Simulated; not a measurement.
## TlAgTe: the gap from level to level

A database entry relaxed whole under r2SCAN at zero pressure (Pnma, No. 62):

```
CELL_PARAMETERS angstrom
8.79481 0.00000 0.00000
0.00000 4.90864 0.00000
0.00000 0.00000 7.92792
ATOMIC_POSITIONS crystal
Tl 0.48727 0.75000 0.32008
Tl 0.51273 0.25000 0.67992
Tl 0.98727 0.75000 0.17992
Tl 0.01273 0.25000 0.82008
Ag 0.16675 0.75000 0.58414
Ag 0.83325 0.25000 0.41586
Ag 0.66675 0.75000 0.91586
Ag 0.33325 0.25000 0.08414
Te 0.81530 0.75000 0.60130
Te 0.18470 0.25000 0.39870
Te 0.31530 0.75000 0.89870
Te 0.68470 0.25000 0.10130
```

Its volume is 28.52 Å³ an atom, +3.2 % against the entry's 27.63, a cell as deposited in COD (1980).

Single points on this cell with plane-wave PAW DFT (r2SCAN 500 eV, hybrids 420 eV; fermi-dirac occupations of width 0.020 eV; no moments): r2SCAN on a 4×6×4 Γ-centred mesh; r2SCAN with spin-orbit coupling on a 4×4×4 Γ-centred mesh; HSE06 on a 2×4×4 Γ-centred mesh; PBE0 on a 2×4×4 Γ-centred mesh.

What does each level give for gap and charges?

The runs give:

| level | gap (eV), or kind | pressure (GPa) | Bader charge of Tl (e) | Bader charge of Ag (e) | Bader charge of Te (e) |
| --- | --- | --- | --- | --- | --- |
| r2SCAN | 0.90 | 0.0 | +0.46 | +0.12 | -0.58 |
| r2SCAN with spin-orbit coupling | 0.66 | -0.2 | +0.43 | +0.13 | -0.56 |
| HSE06 | its mesh misses the band edges | 0.3 | +0.48 | +0.11 | -0.59 |
| PBE0 | its mesh misses the band edges | 0.3 | +0.49 | +0.11 | -0.59 |

Under r2SCAN the gap is 0.90 eV, over mesh and band path. Spin-orbit coupling moves the r2SCAN gap by -0.24 eV.

Caveats: the relaxation kept the start's symmetry; hybrid pressures are good to a few tenths of a GPa; pressure is positive in compression.

Run times: 5 timed runs behind this (inputs of 12 atoms) took 2 to 14 min of wall time each (median 5.1 min), on 4 threads of Intel Xeon Platinum 8375C (Ice Lake). Launch command: `dft run input.yaml --threads 4 --pin off --max-ram 10240MiB --backend cpu --events-out ev --progress --plain --runs-dir out`. The hosts were shared, and the program was a development build.
